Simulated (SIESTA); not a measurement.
The system is GeSe.

```
Se Ge
1.0
    10.79000    0.00000    0.00000
     0.00000    3.82000    0.00000
     0.00000    0.00000    4.38000
Se Ge
4 4
Direct
  0.14800 0.25000 0.50300
  0.64800 0.25000 0.99700
  0.35200 0.75000 0.00300
  0.85200 0.75000 0.49700
  0.87900 0.25000 0.10600
  0.37900 0.25000 0.39400
  0.62100 0.75000 0.60600
  0.12100 0.75000 0.89400
```

Base run:

```yaml
Program: SIESTA 5.4.2
Functional: LDA
Potentials_or_basis: PseudoDojo 0.4 standard (LDA files)
Basis: DZP (energy shift 0.003 Ry; two zetas on semicore shells)
Grid_cutoff: 800 Ry
Energy_shift: 0.003 Ry
k_mesh: 3 × 7 × 6
Occupations: fermi-dirac, width 0.05 eV
Spin: no spin polarisation
```

Its results: band gap on the k mesh 0.64 eV, indirect (least direct gap 0.70 eV); pressure 0.6 GPa; largest force 0.533 eV/Å.

Question: The run is repeated on the same cell with these changes: functional from LDA to PBE; potentials or basis from PseudoDojo 0.4 standard (LDA files) to SG15 1.2 (PBE files) or PseudoDojo by element; valence electrons from 120 to 80. What comes out?

Answer: Band gap on the k mesh 0.56 eV, indirect (least direct gap 0.65 eV); pressure 4.5 GPa; largest force 0.510 eV/Å.

Caveats: the basis of atomic orbitals isn't converged, which shifts pressures, moduli and gaps.

Wall time of the runs with 8 atoms in the input: LDA band structure, 2.4 min on one thread of Intel Xeon 6975P-C (Granite Rapids); PBE band structure, 3.4 min on one thread of Arm Neoverse V1. This isn't a like-for-like benchmark. The hosts were shared, so the times are rough.
